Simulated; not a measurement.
# NiTe: a line through a two-coordinate scan

Aim: follow the energy of NiTe (P6_3/mmc, No. 194; 4 atoms in the cell) along one coordinate, volume per atom, with the other held at c/a of the conventional cell = 1.155.

Method: DFT LDA, scalar-relativistic, plane waves, PAW.

15 further runs of the same task are left out: 15 set aside as unsound or not needed.

## Step 1: The structure to begin with

It takes space group P6_3/mmc (No. 194, hexagonal). Conventional cell: a = 3.937 Å, b = 3.937 Å, c = 5.131 Å, α = 90.00°, β = 90.00°, γ = 120.00°. Ni (site symmetry -3m) has 2 Ni at 2.57 Å and 6 Te at 2.61 Å as nearest neighbours. Around Te (site symmetry -6m2) lie 6 Ni at 2.61 Å.

Structure file:

```
CELL_PARAMETERS angstrom
3.93697 0.00000 0.00000
-1.96848 3.40952 0.00000
0.00000 0.00000 5.13130
ATOMIC_POSITIONS crystal
Ni 0.00000 0.00000 0.00000
Ni 0.00000 0.00000 0.50000
Te 0.33333 0.66667 0.25000
Te 0.66667 0.33333 0.75000
```

This cell was relaxed beforehand with the same method: volume 17.22 Å³/atom, gap on the mesh none (metal).

## Step 2: What is varied

The energy is mapped over volume and the cell's shape.

- volume per atom: 7 values from 15.84 to 18.60 Å³
- c/a of the conventional cell: 7 values from 1.155 to 1.470

Nothing else is relaxed (symmetry fixes all fractional coordinates). Energies count from the relaxed crystal. Points are written as (first, second).

## Step 3: The run at (16.76 Å³, 1.155)

input.yaml reads:

```yaml
crystal:
  lattice:
    - [4.0616534618, 0.0, 0.0]
    - [-2.0308267309, 3.5174950792, 0.0]
    - [0.0, 0.0, 4.6924282444]
  atoms:
    - { symbol: Ni, position: [0.0, 0.0, 0.0] }
    - { symbol: Ni, position: [0.0, 0.0, 0.5] }
    - { symbol: Te, position: [0.3333333333, 0.6666666667, 0.25] }
    - { symbol: Te, position: [0.6666666667, 0.3333333333, 0.75] }
basis:
  ecutwfc: 520.0
kpoints:
  mp_grid: { grid: [15, 15, 10] }
hamiltonian:
  xc: lda
  pseudopotentials: { kind: paw }
scf:
  occupations: { method: gaussian, width: 0.15 }
output:
  forces: true
  stress: true
  eigenvalues: true
```

Run with:

```sh
$ dft run input.yaml --threads 4 --pin off --max-ram 8192MiB --backend cpu --events-out ev --progress --plain --runs-dir out
```

Standard output (excerpt; [...] marks lines left out):

```text
Warning: RAYON_NUM_THREADS=4 ignored (pool sized by the plan → 4); use --threads N
[...]
Pseudopotentials: kind: paw
Pseudopotential: Ni, paw, valence charge 18, recommended cutoff 420 eV (normal), Ni.paw
Pseudopotential: Te, paw, valence charge 16, recommended cutoff 420 eV (normal), Te.paw
Functional definition: SPW92
[...]
Crystal: 4 atoms, lattice volume = 67.040 Å³
Basis set: ecut = 520 eV, 1811 PW (Γ)
Bands: 41, of which v1, the nominal top of the filled ones, is band 34 counted from 1 (33 counted from 0)
Symmetry: 24 space group operations
Space group: P63/mmc (ITA 194), of the structure as read, at distance tolerance 4.1e-5 Å
k-points: 162 of 2250
[...]
SCF iter   1: F=—  HF=-25201.842442 eV  |F-HF|=—  |Δ(HF+E_count)|=         —  Δρ=1.36e-2  dr2=4.98e-2  ethr=1.77e-3  ⟨swp⟩=6.4  Hψ=25673  notcnv=0
[...]
SCF iter   8: F=-25201.828801 eV  HF=-25201.828801 eV  |F-HF|=2.77e-9  |Δ(HF+E_count)|=   3.46e-8  Δρ=3.45e-6  dr2=7.83e-9  ethr=1.47e-10  ⟨swp⟩=8.3  Hψ=28296  notcnv=0
[...]
SCF converged after 8 iterations
Free energy (F): -25201.828801 eV
[...]
E sigma→0 (E₀):  -25201.812877 eV
Entropy (-TS):   -0.031847 eV (-7.962 meV/atom)
Fermi energy:    16.283004 eV
[...]
--- Forces (eV/Å), atoms counted from 1 ---
  atom   1  Ni     0.00000000     0.00000000    -0.00000000
  atom   2  Ni     0.00000000     0.00000000     0.00000000
  atom   3  Te     0.00000000     0.00000000    -0.00000000
  atom   4  Te    -0.00000000    -0.00000000     0.00000000
[...]
--- Stress (GPa, compression-positive) ---
       -0.970610      -0.000000      -0.000000
       -0.000000      -0.970610      -0.000000
       -0.000000      -0.000000      14.619083
  P = ⅓ Tr σ = 4.2260 GPa (42.260 kbar)
--- Band table (eV; the first three rows and the last of 162) ---
[...]
```

Run time: 16 s. Hardware: 4 threads of Arm Neoverse N1, shared host; peak memory 0.69 GiB.

Energy on the map's scale: 67 meV/atom.

## Step 4: Grid point (17.22 Å³, 1.155)

Edit input.yaml of step 3 so:

```diff
@@ -2,5 +2,5 @@
   lattice:
-    - [4.0616534618, 0.0, 0.0]
-    - [-2.0308267309, 3.5174950792, 0.0]
-    - [0.0, 0.0, 4.6924282444]
+    - [4.0984420318, 0.0, 0.0]
+    - [-2.0492210159, 3.5493549155, 0.0]
+    - [0.0, 0.0, 4.7349300794]
   atoms:
```

Run with:

```sh
$ dft run input.yaml --threads 4 --pin off --max-ram 8192MiB --backend cpu --events-out ev --progress --plain --runs-dir out
```

Standard output (excerpt; [...] marks lines left out):

```text
Warning: RAYON_NUM_THREADS=4 ignored (pool sized by the plan → 4); use --threads N
[...]
[... 4 set-up lines as earlier in the session ...]
[...]
Crystal: 4 atoms, lattice volume = 68.878 Å³
Basis set: ecut = 520 eV, 1859 PW (Γ)
Bands: 41, of which v1, the nominal top of the filled ones, is band 34 counted from 1 (33 counted from 0)
[... 2 set-up lines as earlier in the session ...]
k-points: 162 of 2250
[...]
SCF iter   1: F=—  HF=-25201.869098 eV  |F-HF|=—  |Δ(HF+E_count)|=         —  Δρ=1.37e-2  dr2=5.24e-2  ethr=1.77e-3  ⟨swp⟩=6.4  Hψ=25706  notcnv=0
[...]
SCF iter   8: F=-25201.855334 eV  HF=-25201.855334 eV  |F-HF|=7.72e-9  |Δ(HF+E_count)|=   3.21e-8  Δρ=4.67e-6  dr2=1.19e-8  ethr=1.47e-10  ⟨swp⟩=4.3  Hψ=24155  notcnv=0
[...]
SCF converged after 8 iterations
Free energy (F): -25201.855334 eV
[...]
E sigma→0 (E₀):  -25201.838790 eV
Entropy (-TS):   -0.033090 eV (-8.272 meV/atom)
Fermi energy:    15.687081 eV
[...]
--- Forces (eV/Å), atoms counted from 1 ---
  atom   1  Ni     0.00000000    -0.00000000     0.00000000
  atom   2  Ni     0.00000000    -0.00000000     0.00000000
  atom   3  Te     0.00000000    -0.00000000     0.00000000
  atom   4  Te    -0.00000000     0.00000000     0.00000000
[...]
--- Stress (GPa, compression-positive) ---
       -4.375721      -0.000000      -0.000000
        0.000000      -4.375721      -0.000000
       -0.000000      -0.000000      10.239814
  P = ⅓ Tr σ = 0.4961 GPa (4.961 kbar)
--- Band table (eV; the first three rows and the last of 162) ---
[...]
```

It took 21 s on 4 threads of Arm Neoverse N1, shared host; peak memory 0.7 GiB.

On the map this point reads 60 meV/atom.

## Step 5: Grid point (17.68 Å³, 1.155)

Edit input.yaml of step 4 so:

```diff
@@ -2,5 +2,5 @@
   lattice:
-    - [4.0984420318, 0.0, 0.0]
-    - [-2.0492210159, 3.5493549155, 0.0]
-    - [0.0, 0.0, 4.7349300794]
+    - [4.1345739184, 0.0, 0.0]
+    - [-2.0672869592, 3.5806460471, 0.0]
+    - [0.0, 0.0, 4.7766732479]
   atoms:
@@ -23 +23,5 @@
   eigenvalues: true
+  write_density: true
+  write_potential: true
+  elf: true
+  volumetric_format: npy
```

Run with:

```sh
$ dft run input.yaml --threads 4 --pin off --max-ram 8192MiB --backend cpu --events-out ev --progress --plain --runs-dir out
```

Standard output (excerpt; [...] marks lines left out):

```text
Warning: RAYON_NUM_THREADS=4 ignored (pool sized by the plan → 4); use --threads N
[...]
[... 4 set-up lines as earlier in the session ...]
[...]
Crystal: 4 atoms, lattice volume = 70.716 Å³
Basis set: ecut = 520 eV, 1907 PW (Γ)
Bands: 41, of which v1, the nominal top of the filled ones, is band 34 counted from 1 (33 counted from 0)
[... 2 set-up lines as earlier in the session ...]
k-points: 162 of 2250
[...]
SCF iter   1: F=—  HF=-25201.856005 eV  |F-HF|=—  |Δ(HF+E_count)|=         —  Δρ=1.37e-2  dr2=5.38e-2  ethr=1.77e-3  ⟨swp⟩=6.4  Hψ=25789  notcnv=0
[...]
SCF iter   8: F=-25201.842227 eV  HF=-25201.842227 eV  |F-HF|=9.26e-9  |Δ(HF+E_count)|=   3.29e-8  Δρ=4.91e-6  dr2=1.39e-8  ethr=1.47e-10  ⟨swp⟩=8.2  Hψ=44119  notcnv=0
[...]
SCF converged after 8 iterations
Free energy (F): -25201.842227 eV
[...]
E sigma→0 (E₀):  -25201.825128 eV
Entropy (-TS):   -0.034199 eV (-8.550 meV/atom)
Fermi energy:    15.122369 eV
[...]
--- Forces (eV/Å), atoms counted from 1 ---
  atom   1  Ni     0.00000000     0.00000000    -0.00000000
  atom   2  Ni     0.00000000     0.00000000     0.00000000
  atom   3  Te     0.00000000     0.00000000     0.00000000
  atom   4  Te     0.00000000     0.00000000     0.00000000
[...]
--- Stress (GPa, compression-positive) ---
       -7.273649       0.000000       0.000000
       -0.000000      -7.273649       0.000000
        0.000000       0.000000       6.450699
  P = ⅓ Tr σ = -2.6989 GPa (-26.989 kbar)
--- Band table (eV; the first three rows and the last of 162) ---
[...]
```

Wall time 28 s (4 threads of Arm Neoverse N1, shared host); peak memory 0.71 GiB.

Density in a lattice plane of the grid's cell (edges 4.13 and 4.78 Å, at 0.000 of the third edge), which holds Ni.

Ten even steps from ' ' (0.17 e/Å³) to '@' (60.72 e/Å³):
```
**==..                              ..==
....                                  ..
                                        
                                        
                                        
                                        
                                        
....                                  ..
**==..                              ..==
@@**::                              ::**
**==..                              ..==
....                                  ..
                                        
                                        
                                        
                                        
                                        
....                                  ..
**==..                              ..==
@@**::                              ::**
```
Columns run along the first of these edges and rows up along the second, over one cell in 20 and 20 even steps from the bottom left corner. Atoms in the plane (fractional): Ni at (0.00, 0.00), Ni at (0.00, 0.50).

ELF in the same plane.

Ten even steps from '0' (0.17) to '9' (0.73):
```
76310001111111000136
33200012333332100023
11000124444444210001
00001234555554321000
11112345555555432111
00001234555554321000
11000124444444210001
33200012333332100023
76310001111111000136
98420001111111000248
76310001111111000136
33200012333332100023
11000124444444210001
00001234555554321000
11112345555555432111
00001234555554321000
11000124444444210001
33200012333332100023
76310001111111000136
98420001111111000248
```
Columns run along the first of these edges and rows up along the second, over one cell in 20 and 20 even steps from the bottom left corner. Atoms in the plane (fractional): Ni at (0.00, 0.00), Ni at (0.00, 0.50).

Both are smooth fields of the valence electrons: close to the nuclei they are not physical.

Maxima of ELF outside the ion cores: 0.56 beside Te, off the lines to its neighbours, 1.2 Å from Te; 0.56 on the Te–Ni line, 1.2 Å from Te.

That is 63 meV/atom from the zero.

## Step 6: The run at (18.14 Å³, 1.155)

Edit input.yaml of step 5 so:

```diff
@@ -2,5 +2,5 @@
   lattice:
-    - [4.1345739184, 0.0, 0.0]
-    - [-2.0672869592, 3.5806460471, 0.0]
-    - [0.0, 0.0, 4.7766732479]
+    - [4.1700506303, 0.0, 0.0]
+    - [-2.0850253152, 3.6113697809, 0.0]
+    - [0.0, 0.0, 4.8176594931]
   atoms:
```

Run with:

```sh
$ dft run input.yaml --threads 4 --pin off --max-ram 8192MiB --backend cpu --events-out ev --progress --plain --runs-dir out
```

Standard output (excerpt; [...] marks lines left out):

```text
Warning: RAYON_NUM_THREADS=4 ignored (pool sized by the plan → 4); use --threads N
[...]
[... 4 set-up lines as earlier in the session ...]
[...]
Crystal: 4 atoms, lattice volume = 72.552 Å³
Basis set: ecut = 520 eV, 1955 PW (Γ)
Bands: 41, of which v1, the nominal top of the filled ones, is band 34 counted from 1 (33 counted from 0)
[... 1 set-up line as earlier in the session ...]
Space group: P63/mmc (ITA 194), of the structure as read, at distance tolerance 4.2e-5 Å
k-points: 162 of 2250
[...]
SCF iter   1: F=—  HF=-25201.808992 eV  |F-HF|=—  |Δ(HF+E_count)|=         —  Δρ=1.37e-2  dr2=5.46e-2  ethr=1.77e-3  ⟨swp⟩=6.4  Hψ=25920  notcnv=0
[...]
SCF iter   8: F=-25201.795227 eV  HF=-25201.795227 eV  |F-HF|=5.75e-10  |Δ(HF+E_count)|=   2.70e-8  Δρ=3.33e-6  dr2=3.03e-9  ethr=1.47e-10  ⟨swp⟩=8.5  Hψ=44336  notcnv=0
[...]
SCF converged after 8 iterations
Free energy (F): -25201.795227 eV
[...]
E sigma→0 (E₀):  -25201.777624 eV
Entropy (-TS):   -0.035206 eV (-8.802 meV/atom)
Fermi energy:    14.586879 eV
[...]
--- Forces (eV/Å), atoms counted from 1 ---
  atom   1  Ni     0.00000000    -0.00000000     0.00000000
  atom   2  Ni     0.00000000     0.00000000     0.00000000
  atom   3  Te    -0.00000000    -0.00000000     0.00000000
  atom   4  Te     0.00000000     0.00000000     0.00000000
[...]
--- Stress (GPa, compression-positive) ---
       -9.736074      -0.000000       0.000000
       -0.000000      -9.736074       0.000000
        0.000000       0.000000       3.172990
  P = ⅓ Tr σ = -5.4331 GPa (-54.331 kbar)
--- Band table (eV; the first three rows and the last of 162) ---
[...]
```

Wall time 32 s (4 threads of Arm Neoverse N1, shared host); peak memory 0.73 GiB.

Density in a lattice plane of the grid's cell (edges 4.17 and 4.82 Å, at 0.000 of the third edge), which holds Ni.

Ten even steps from '0' (0.16 e/Å³) to '9' (60.75 e/Å³):
```
54100000000000000014
11000000000000000001
00000000000000000000
00000000000000000000
00000000000000000000
00000000000000000000
00000000000000000000
11000000000000000001
53100000000000000013
96200000000000000026
53100000000000000013
11000000000000000001
00000000000000000000
00000000000000000000
00000000000000000000
00000000000000000000
00000000000000000000
11000000000000000001
54100000000000000014
96200000000000000026
```
Columns run along the first of these edges and rows up along the second, over one cell in 20 and 20 even steps from the bottom left corner. Atoms in the plane (fractional): Ni at (0.00, 0.00), Ni at (0.00, 0.50).

ELF in the same plane.

Ten even steps from '0' (0.17) to '9' (0.73):
```
76310001111111000136
33200012333332100023
11000124444444210001
00001234555554321000
11112345555555432111
00001234555554321000
11000124444444210001
33200012333332100023
76310001111111000136
97420001111111000247
76310001111111000136
33200012333332100023
11000124444444210001
00001234555554321000
11112345555555432111
00001234555554321000
11000124444444210001
33200012333332100023
76310001111111000136
98420001110111000248
```
Columns run along the first of these edges and rows up along the second, over one cell in 20 and 20 even steps from the bottom left corner. Atoms in the plane (fractional): Ni at (0.00, 0.00), Ni at (0.00, 0.50).

Both are smooth fields of the valence electrons: close to the nuclei they are not physical.

Outside the cores ELF peaks at 0.56 beside Te, off the lines to its neighbours, 1.2 Å from Te; 0.56 on the Te–Ni line, 1.2 Å from Te.

Energy on the map's scale: 75 meV/atom.

## Step 7: Grid point (18.60 Å³, 1.155)

Edit input.yaml of step 6 so:

```diff
@@ -2,5 +2,5 @@
   lattice:
-    - [4.1700506303, 0.0, 0.0]
-    - [-2.0850253152, 3.6113697809, 0.0]
-    - [0.0, 0.0, 4.8176594931]
+    - [4.2049337633, 0.0, 0.0]
+    - [-2.1024668817, 3.6415794602, 0.0]
+    - [0.0, 0.0, 4.8579599767]
   atoms:
@@ -23,5 +23 @@
   eigenvalues: true
-  write_density: true
-  write_potential: true
-  elf: true
-  volumetric_format: npy
```

Run with:

```sh
$ dft run input.yaml --threads 4 --pin off --max-ram 8192MiB --backend cpu --events-out ev --progress --plain --runs-dir out
```

Standard output (excerpt; [...] marks lines left out):

```text
Warning: RAYON_NUM_THREADS=4 ignored (pool sized by the plan → 4); use --threads N
[...]
[... 4 set-up lines as earlier in the session ...]
[...]
Crystal: 4 atoms, lattice volume = 74.388 Å³
Basis set: ecut = 520 eV, 1993 PW (Γ)
Bands: 41, of which v1, the nominal top of the filled ones, is band 34 counted from 1 (33 counted from 0)
[... 2 set-up lines as earlier in the session ...]
k-points: 162 of 2250
[...]
SCF iter   1: F=—  HF=-25201.733057 eV  |F-HF|=—  |Δ(HF+E_count)|=         —  Δρ=1.36e-2  dr2=5.59e-2  ethr=1.77e-3  ⟨swp⟩=6.5  Hψ=25989  notcnv=0
[...]
SCF iter   8: F=-25201.719205 eV  HF=-25201.719205 eV  |F-HF|=8.37e-10  |Δ(HF+E_count)|=   2.63e-8  Δρ=3.62e-6  dr2=3.27e-9  ethr=1.47e-10  ⟨swp⟩=4.5  Hψ=24403  notcnv=0
[...]
SCF converged after 8 iterations
Free energy (F): -25201.719205 eV
[...]
E sigma→0 (E₀):  -25201.701133 eV
Entropy (-TS):   -0.036144 eV (-9.036 meV/atom)
Fermi energy:    14.077854 eV
[...]
--- Forces (eV/Å), atoms counted from 1 ---
  atom   1  Ni     0.00000000     0.00000000     0.00000000
  atom   2  Ni     0.00000000     0.00000000     0.00000000
  atom   3  Te    -0.00000000    -0.00000000     0.00000000
  atom   4  Te     0.00000000     0.00000000     0.00000000
[...]
--- Stress (GPa, compression-positive) ---
      -11.827194       0.000000       0.000000
        0.000000     -11.827194       0.000000
        0.000000       0.000000       0.334736
  P = ⅓ Tr σ = -7.7732 GPa (-77.732 kbar)
--- Band table (eV; the first three rows and the last of 162) ---
[...]
```

It took 23 s on 4 threads of Arm Neoverse N1, shared host; peak memory 0.73 GiB.

Energy on the map's scale: 94 meV/atom.

## Step 8: What came out

| volume per atom (Å³) | step | energy (meV/atom) | slope (meV/atom per Å³) | pressure (GPa) |
| --- | --- | --- | --- | --- |
| 15.84 | – | 117 | −85 | 13.7 |
| 16.30 | – | 85 | −54 | 8.6 |
| 16.76 | 3 | 67 | −26 | 4.2 |
| 17.22 | 4 | 60 | −3 | 0.5 |
| 17.68 | 5 | 63 | 17 | −2.7 |
| 18.14 | 6 | 75 | 34 | −5.4 |
| 18.60 | 7 | 94 | 49 | −7.8 |

Energies count from the relaxed crystal. Rows without a step come from runs not printed here or follow by symmetry. Slopes come from the forces (and the stress, where the cell changes), not from differences of energies.

Along the line the energy is lowest at 17.22 Å³, 60 meV/atom from the zero. A fit to energies and slopes at the lowest point and its two neighbours puts the minimum at 17.286 Å³, with a curvature of about 46 meV/atom per (Å³)². V·d²E/dV² there is about 130 GPa, a bulk modulus under this line's constraint. The well is lopsided: two grid steps out, the energy rises by 25 meV/atom towards smaller values and 15 meV/atom towards larger ones. The highest point computed, at 15.84 Å³, lies 56 meV/atom above the lowest. This is one cut through a surface in two coordinates; the map's lowest point lies off it. The runs treat Te without spin-orbit coupling. Spin polarisation is off in the runs that give these values; a magnetic solution could lie lower.
